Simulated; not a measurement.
Input file:

```yaml
crystal:
  lattice:
    - [4.08151887, -0.03728153, 0.07435571]
    - [-0.03728153, 4.23093528, -0.05424276]
    - [0.07435571, -0.05424276, 4.18092246]
  atoms:
    - { symbol: Ti, position: [-0.0402170244, 0.4773474801, 0.4493248131] }
    - { symbol: Ti, position: [0.5131106824, -0.0031733783, 0.5303014227] }
    - { symbol: Ti, position: [0.4919483964, 0.4734603328, -0.0333060043] }
    - { symbol: Au, position: [0.0351579455, 0.0523679769, 0.0536797685] }
basis:
  ecutwfc: 420
kpoints:
  mp_grid: { grid: [10, 10, 10] }
hamiltonian:
  xc: pbe
scf:
  occupations: { method: gaussian, width: 0.1 }
output:
  forces: true
  stress: true
  eigenvalues: true
```

It can be run as
```bash
dft run input.yaml --threads 1 --pin off --backend cpu --events-out ev --progress --plain --runs-dir out  # memory cap (--max-ram) not shown
```

These are results of DFT PBE, scalar-relativistic, plane waves, PAW, not measurements.

Abridged output:

```
Pseudopotentials: kind: paw
Pseudopotential: Ti, paw, valence charge 12, recommended cutoff 420 eV (normal)
Pseudopotential: Au, paw, valence charge 19, recommended cutoff 420 eV (normal)
Functional definition: PBE
Crystal: 4 atoms, lattice volume = 72.158 Å³
Basis set: ecut = 420 eV, 1391 PW (Γ), exchange–correlation on 60×60×60 points (8 copies of the dense FFT grid, shifted against one another)
Bands: 33, of which v1, the nominal top of the filled ones, is band 28 counted from 1 (27 counted from 0)
Symmetry: 1 space group operations
Space group: P1 (ITA 1), of the structure as read, at distance tolerance 4.2e-5 Å
k-points: 504 of 1000 (time reversal used)
Initial density: superposition of atomic densities (neutral atoms: chi_scale 0, normalization atom), corrected by the library's trained network
Initial wavefunctions: pseudopotential atomic-orbital guess
Functional: x = pbe(κ = 0.804, μ = 0.21951497), c = pbe(β = 0.06672455)
SCF iter   1: F=—  HF=-20648.363760 eV  |F-HF|=—  |Δ(HF+E_count)|=         —  Δρ=6.78e-3  dr2=4.42e-2  ethr=1.77e-3  ⟨swp⟩=3.8  Hψ=52457  notcnv=0
SCF iter   2: F=—  HF=-20648.362578 eV  |F-HF|=—  |Δ(HF+E_count)|=   1.18e-3  Δρ=3.34e-3  dr2=9.66e-3  ethr=8.03e-5  ⟨swp⟩=1.0  Hψ=20664  notcnv=0
SCF iter   3: F=—  HF=-20648.361810 eV  |F-HF|=—  |Δ(HF+E_count)|=   7.68e-4  Δρ=7.47e-4  dr2=5.44e-4  ethr=1.76e-5  ⟨swp⟩=2.0  Hψ=18925  notcnv=0
SCF iter   4: F=—  HF=-20648.361753 eV  |F-HF|=—  |Δ(HF+E_count)|=   5.65e-5  Δρ=1.45e-4  dr2=2.46e-5  ethr=9.89e-7  ⟨swp⟩=2.0  Hψ=20982  notcnv=0
SCF iter   5: F=—  HF=-20648.361719 eV  |F-HF|=—  |Δ(HF+E_count)|=   3.41e-5  Δρ=4.96e-5  dr2=1.91e-6  ethr=4.48e-8  ⟨swp⟩=2.0  Hψ=22522  notcnv=0
SCF iter   6: F=—  HF=-20648.361719 eV  |F-HF|=—  |Δ(HF+E_count)|=   2.96e-7  Δρ=1.53e-5  dr2=1.97e-7  ethr=3.47e-9  ⟨swp⟩=2.1  Hψ=24212  notcnv=0
SCF iter   7: F=-20648.361719 eV  HF=-20648.361719 eV  |F-HF|=1.06e-8  |Δ(HF+E_count)|=   2.70e-8  Δρ=4.48e-6  dr2=1.74e-8  ethr=1.82e-10  ⟨swp⟩=5.9  Hψ=60592  notcnv=0
SCF 1 converged in 7 iterations: F = -20648.361719 eV  dr2 = 1.74e-8
SCF converged after 7 iterations
Free energy (F): -20648.361719 eV
Harris-Foulkes:  -20648.361719 eV  (|F-HF|=1.06e-8)
Internal energy: -20648.328497 eV  (E = F + TS)
E sigma→0 (E₀):  -20648.345108 eV
Entropy (-TS):   -0.033222 eV (-8.305 meV/atom)
Fermi energy:    14.498063 eV
--- Per-component energies (eV) ---
  E_band       = -775.862647
  E_kinetic    = 1419.261576
  E_local      = -4683.728747  (includes V_loc(G=0)·N_el)
  E_nonlocal   = 94.745588
  E_hartree    = 1953.348770
  E_xc         = -521.042650
  E_vxc        = -641.932013  (∫ρ·V_xc dr)
  E_paw        = -12847.070621  (= ΣΔE_a)
  E_vpaw       = -870.907438  (= ΣTr[D̂ρ^β])
  E_aug_tail   = 0.001784  (compensation charges beyond the density's cutoff)
  E_ewald      = -6063.844195
  E_smearing   = -0.033222  (= −TS)
--- Forces (eV/Å), atoms counted from 1 ---
  atom   1  Ti     0.70634186     1.59440982     1.76776774
  atom   2  Ti    -0.38408120    -0.44458023    -0.33950186
  atom   3  Ti     0.43038199     1.21210446     0.29763677
  atom   4  Au    -0.75264037    -2.36182955    -1.72580723
--- Stress (GPa, compression-positive) ---
       -0.862084       1.356271      -3.969874
        1.356271       0.851612       3.806229
       -3.969874       3.806229      -0.932283
  P = ⅓ Tr σ = -0.3143 GPa (-3.143 kbar)
--- Band table (eV; the first three rows and the last of 504) ---
  k-point 0: bands = ["-92.0654", "-43.5212", "-43.4447", "-43.3755", "-42.3924", "-42.2790", "-42.2519", "-18.8399", "-18.8198", "-18.7945", "-18.6067", "-18.5966", "-18.5895", "-18.3876", "-18.3144", "-18.3047", "7.1398", "8.6773", "8.7596", "9.1035", "9.1921", "9.2932", "11.6883", "13.7145", "13.9242", "14.1735", "14.2507", "14.6481", "16.0806", "16.3653", "16.4531", "16.5920", "16.7465"]
  k-point 1: bands = ["-92.0654", "-43.5213", "-43.4448", "-43.3756", "-42.3900", "-42.2809", "-42.2522", "-18.8353", "-18.8129", "-18.7897", "-18.6092", "-18.5975", "-18.5910", "-18.3935", "-18.3219", "-18.3061", "7.2388", "8.7041", "8.7975", "9.1158", "9.2057", "9.3091", "11.7341", "13.7236", "13.8800", "14.0846", "14.2881", "14.6196", "15.8288", "16.0314", "16.2522", "16.5877", "16.7926"]
  k-point 2: bands = ["-92.0654", "-43.5217", "-43.4449", "-43.3759", "-42.3830", "-42.2864", "-42.2528", "-18.8232", "-18.7934", "-18.7758", "-18.6177", "-18.5988", "-18.5942", "-18.4126", "-18.3395", "-18.3107", "7.5222", "8.7738", "8.9099", "9.1513", "9.2417", "9.3507", "11.8293", "13.5110", "13.8026", "13.9684", "14.2881", "14.6540", "15.4186", "15.5708", "15.9231", "16.4555", "16.6817"]
  k-point 503: bands = ["-92.0654", "-43.5226", "-43.4461", "-43.3762", "-42.3381", "-42.3042", "-42.2775", "-18.8796", "-18.8444", "-18.8361", "-18.7949", "-18.4834", "-18.4731", "-18.4121", "-18.2974", "-18.2825", "8.7641", "8.8554", "8.9383", "9.6124", "9.8355", "9.9405", "13.1075", "13.3396", "13.5116", "14.1676", "14.5900", "14.6341", "14.8604", "15.0666", "15.2860", "15.4376", "16.3007"]
```

The calculation finished and met its thresholds.

Spin–orbit coupling is left out, which can shift energies with elements as heavy as these.

The PBE single point behind this (4 atoms in its input) took 49 s (wall time) on one thread (processor not recorded). The program was a development build.
